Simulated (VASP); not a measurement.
# MgS: 2 changes to a working input (energy difference of two geometries)

MgS, Fm-3m (no. 225), 2 atoms in the cell. LAK, energy difference of two geometries; PAW potentials S, Mg (PBE set).

This input works:

INCAR:
```
SYSTEM = MgS
ALGO     = Normal         ! electronic algorithm
EDIFF    = 1E-6           ! SCF threshold, eV
EFERMI   = MIDGAP       
ENCUT    = 340            ! plane-wave cutoff, eV
GGA_COMPAT= .False.      
ISIF     = 2              ! what is computed and relaxed
ISMEAR   = 0              ! smearing method
LASPH    = .True.         ! aspherical terms in the spheres
LCHARG   = .False.        ! write CHGCAR
LMIXTAU  = .True.       
LREAL    = .False.        ! projectors in reciprocal space
LWAVE    = .False.        ! write WAVECAR
METAGGA  = LAK            ! meta-GGA
NELM     = 120            ! most SCF steps
PREC     = Accurate       ! precision mode
SIGMA    = 0.03           ! smearing width, eV
```

KPOINTS:
```
Automatic mesh
0
Gamma
  7 7 7
  0 0 0
```

POSCAR.step1:
```
MgS
1.0
    0.0000000000      2.6016500000      2.6016500000
    2.6016500000      0.0000000000      2.6016500000
    2.6016500000      2.6016500000      0.0000000000
S Mg
1 1
Direct
    0.5000000000      0.5000000000      0.5000000000
    0.0000000000      0.0000000000      0.0000000000
```

POSCAR.step2:
```
MgS
1.0
    0.0000000000      2.6526756995      2.6526756995
    2.6526756995      0.0000000000      2.6526756995
    2.6526756995      2.6526756995      0.0000000000
S Mg
1 1
Direct
    0.5000000000      0.5000000000      0.5000000000
    0.0000000000      0.0000000000      0.0000000000
```

Commands (each step's output is kept before the next begins):
```
cat potpaw_PBE.64/S/POTCAR potpaw_PBE.64/Mg/POTCAR > POTCAR
cp POSCAR.step1 POSCAR
mpirun -np 1 vasp_std > vasp.out
cp POSCAR.step2 POSCAR
mpirun -np 1 vasp_std > vasp.out
```

Change A:

```
(all steps)
- ENCUT = 340
+ ENCUT = 140
```

Change B:

k mesh: 7 × 7 × 7 becomes 1 × 1 × 1.

How does each of the changed runs end?

## Answer

- A: The run ends normally, but its results are wrong: energy difference 10.65 in place of 13.39 meV/atom. Cutoff far too low.
- B: The run ends normally, but its results are wrong: energy difference -305.49 in place of 13.39 meV/atom. One k point for a small cell.

A small cell has a large Brillouin zone, which one k point can't stand for.

The working inputs serve as the yardstick here. Their own meshes and cutoffs needn't be converged.

Time and hardware: 4 timed runs behind this (inputs of 2 atoms) took 79 s to 42 min of wall time each, on one MPI rank of Intel Xeon Platinum 8275CL (Skylake/Cascade Lake). Among them: LAK relaxation, 42 min. The hosts were shared with other jobs.
